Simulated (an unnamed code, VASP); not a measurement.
Re, level by level in two programs

```
CELL_PARAMETERS angstrom
2.81495 0.00000 0.00000
-1.40747 2.43782 0.00000
0.00000 0.00000 4.54564
ATOMIC_POSITIONS crystal
Re 0.66667 0.33333 0.75000
Re 0.33333 0.66667 0.25000
```

Change from the starting cell: volume scaled by 1.06.

Single points on this cell with VASP 6.6.1 and the unnamed code. Each row is one pair of runs. Alike in all rows: spin: off; k mesh: 11 × 11 × 6; smearing: fermi-dirac, width 0.05 eV; VASP's potentials, cutoff: VASP PAW PBE potentials, release 64 (Re), 520 eV.

| level | unnamed code's potentials, cutoff | gap on the k mesh at the Fermi level (eV), VASP | gap on the k mesh at the Fermi level (eV), the unnamed code | pressure (GPa), VASP | pressure (GPa), the unnamed code | largest component of the traceless stress (GPa), VASP | largest component of the traceless stress (GPa), the unnamed code |
| --- | --- | --- | --- | --- | --- | --- | --- |
| PBE | unnamed-code PAW earlier set, 560 eV | none | none | -14.7 | -13.7 | 0.06 | 0.21 |
| PBE | unnamed-code PAW, 420 eV | none | none | -14.7 | -14.0 | 0.06 | 0.21 |
| PBE | SPMS NC, 435 eV | none | none | -14.7 | -14.0 | 0.06 | 0.24 |

Pressure (GPa): the two programs differ by at most 0.98; largest component of the traceless stress (GPa): the two programs differ by at most 0.185.

A gap of «none» marks a metal or a gap that the smearing closes.

Wall times: PBE single point in the unnamed code (3 runs), 0.91 to 2.3 s each on 1 to 2 threads. They ran on various Arm Neoverse and Intel Xeon processors. The hosts were shared with other jobs. The unnamed code was a development build.
